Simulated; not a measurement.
## Electric field gradients in KHO

The cell is a Materials Project structure (computed, not necessarily an observed phase).

```
K H O
1.0
     5.64683    0.00000    0.00000
     0.00000    3.96830    0.00000
    -3.02031    0.00000    7.24778
K H O
4 4 4
Direct
  0.72030 0.24637 0.43483
  0.72030 0.25363 0.93483
  0.27970 0.75363 0.56517
  0.27970 0.74637 0.06517
  0.06644 0.38749 0.26556
  0.06644 0.11251 0.76556
  0.93356 0.61251 0.73444
  0.93356 0.88749 0.23444
  0.20735 0.22894 0.28740
  0.20735 0.27106 0.78740
  0.79265 0.77106 0.71260
  0.79265 0.72894 0.21260
```

Sites (sets of like atoms) are named by element and the number of their first atom in this list.

All values are calculated (DFT, PBE, plane waves and PAW, scalar-relativistic, 420 eV cutoff, Γ-centred 5×6×3 k-points, Fermi–Dirac smearing 0.02 eV), not measured.

V_zz is the principal component of the electric field gradient with the largest magnitude, η = (V_xx − V_yy)/V_zz and C_Q = eQV_zz/h. Directions are in the Cartesian axes of the cell vectors above, for the atom listed; none is given where the gradient is under 0.02 or η is above 0.95.

```
site  first atom                                            first shell  V_zz (10²¹ V/m²)     η  direction of V_zz (x, y, z)
   K           1            7 O at 2.67–3.37 Å; also 6 K at 3.52–3.64 Å             -1.34  0.44              0.18 0.76 -0.62
   H           5                      1 O at 0.98 Å; also 1 O at 1.98 Å              3.83  0.01              0.75 -0.65 0.16
   O           9  1 H at 0.98 Å; also 1 H at 1.98 Å, 6 K at 2.67–3.06 Å             11.42  0.08              0.75 -0.64 0.16
```

At H V_zz points along its bond to O (within 1°). At O V_zz points along its bond to H (within 1°).

The largest force is 0.3 eV/Å, so the atoms aren't at the calculated equilibrium and relaxing them would move these values.

Timing: a run of the calculation behind this (12 atoms in its input) took 24 s of wall time on one thread of Intel Xeon Platinum 8375C (Ice Lake). The command was `dft run input.yaml --threads 1 --pin off --max-ram 2560MiB --backend cpu --events-out ev --progress --plain --runs-dir out`. The host was shared, and the program was a development build.
